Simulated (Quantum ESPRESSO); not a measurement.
**MnAu in Quantum ESPRESSO: the effect of Hubbard term**

The system is MnAu.

```
Au Mn
1.0
     3.20776    0.00000    0.00000
     0.00000    3.20776    0.00000
     0.00000    0.00000    3.20776
Au Mn
1 1
Direct
  0.00000 0.00000 0.00000
  0.50000 0.50000 0.50000
```

The cell comes from a database or a generator and needn't be the stable form of this composition.

Alike in all runs:

* Program: Quantum ESPRESSO 7.5
* Task: single point
* Functional: PBEsol
* Potentials or basis: GBRV 1.5 PBEsol
* Cutoff: 612 eV
* Density cutoff: 4898 eV
* k mesh: 8 × 8 × 8
* Occupations: fermi-dirac, width 0.05 eV
* Spin: collinear spin, ferromagnetic start
* Starting moments: [0.0, 4.0] μB
* Hubbard projectors: ortho-atomic
* Mixing beta: 0.3
* Most SCF iterations: 120
* SCF threshold: 4e-10 Ry

Problem. One run gave: pressure -2.4 GPa; moment 4.28 μB. Which Hubbard term did it use?
A. none
B. Au d U = 4 eV, Mn d U = 4 eV
C. Au d U = 2 eV, Mn d U = 2 eV
D. Au d U = 3 eV, Mn d U = 3 eV
E. Au d U = 1 eV, Mn d U = 1 eV

Solution. E.

| Hubbard term | pressure (GPa) | moment (μB) |
| --- | --- | --- |
| none | -6.1 | 4.09 |
| Au d U = 1 eV, Mn d U = 1 eV | -2.4 | 4.28 |
| Au d U = 2 eV, Mn d U = 2 eV | 1.0 | 4.45 |
| Au d U = 3 eV, Mn d U = 3 eV | 4.2 | 4.56 |
| Au d U = 4 eV, Mn d U = 4 eV | 7.3 | 4.70 |
| Au d U = 5 eV, Mn d U = 5 eV | 9.3 | 4.72 |
| Au d U = 6 eV, Mn d U = 6 eV | 11.5 | 4.75 |
| Au d U = 8 eV, Mn d U = 8 eV | 15.9 | 4.86 |

Caveats: the U is typed as a test and isn't derived for this compound (some runs).

Wall times with 2 atoms in the input: PBEsol single point, 14 s; PBEsol+U single point (7 runs), 10 to 15 s each. They ran on 2 MPI ranks of AMD EPYC 9R45 (Zen 5). This isn't a like-for-like benchmark. The hosts were shared with other jobs, which can slow a run.
